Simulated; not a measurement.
# SbAs: competing structures

The calculation used DFT PBE, scalar-relativistic, plane waves, PAW. All cells share a 420 eV cutoff and Γ-centred k meshes spaced at most about 0.3 Å⁻¹ (about 0.25 or finer for metals, 2π included). No spin polarisation.

Energies over the elements count from the elements' standard structures at the same level, with no fitted energy shifts.

All energies are static (0 K, no zero-point motion). Only the structures computed here compete, so a lower one can exist. Weakly bound directions are ill-defined at this level, which has no dispersion term (Pnma), and this can change margins and order among such cells. Spin–orbit coupling, which can matter for Sb, is left out. The zero gap of R3m, Pnma, Fm-3m, Pm-3m may come from the functional, which often closes small gaps. The reference form of As is held partly by dispersion forces, which this level lacks.

Invented guesses and database cells were relaxed alike, and ends that match in structure were merged. ΔE counts from the first row. Coordination counts As atoms around Sb (those within 1.25 times the shortest such distance or 1.15 times the sum of covalent radii; a plus sign parts nearer from farther groups; the shortest distance is added where it is long for a bond). The ends were matched against large subsets of the Crystallography Open Database and the Materials Project, so a missing match doesn't prove that a structure is unreported.

```csv
#,reached from,type and space group,atoms,Å³/atom,coordination,ΔE (meV/atom),gap on mesh (eV),in databases
1,a Materials Project cell,R3m (No. 160),2,26.8,Sb 3+3,0,0.00,Materials Project
2,GeS type (Pnma),"GeS, Pnma (No. 62)",8,27.9,Sb 3,29,0.00,no match
3,a cell as deposited in COD (its symmetry changed),"rock salt, Fm-3m (No. 225)",2,25.0,Sb 6,65,0.00,"COD, symmetry changed"
4,caesium chloride type (Pm-3m),"caesium chloride, Pm-3m (No. 221)",2,23.0,Sb 8 from 3.1 Å,329,0.00,no match
```

The lowest: Space group R3m (No. 160), trigonal, a = 4.104 Å, c = 11.025 Å. Sb has 3 As at 2.75 Å and 3 As at 3.28 Å; around As lie 3 Sb at 2.75 Å and 3 Sb at 3.28 Å. Its energy over the elements is −0.01 eV/atom. The formation energy is too near zero to say whether this cell lies below the elements. It is the arrangement that the Crystallography Open Database (COD) lists, in a distorted form, which lowers it by 65 meV/atom.

```cif
data_structure
_symmetry_space_group_name_H-M 'P 1'
_symmetry_Int_Tables_number 1
_cell_length_a 4.3725
_cell_length_b 4.3725
_cell_length_c 4.3725
_cell_angle_alpha 55.972
_cell_angle_beta 55.972
_cell_angle_gamma 55.972
_cell_volume 53.60
loop_
_atom_site_label
_atom_site_type_symbol
_atom_site_fract_x
_atom_site_fract_y
_atom_site_fract_z
_atom_site_occupancy
Sb1 Sb 0.76962 0.76962 0.76962 1
As1 As 0.23039 0.23039 0.23039 1
```

The second: Space group Pnma (No. 62), orthorhombic, a = 11.784 Å, b = 4.046 Å, c = 4.674 Å. Sb has 3 As at 2.71–2.72 Å; As is surrounded by 3 Sb at 2.71–2.72 Å. Counting As atoms around Sb, the first has Sb 3+3 and the second has Sb 3. Cells relaxed within their symmetry can be saddle points. Some structure types and database cells were kept out of the candidates from the start, so a known form may be missing.
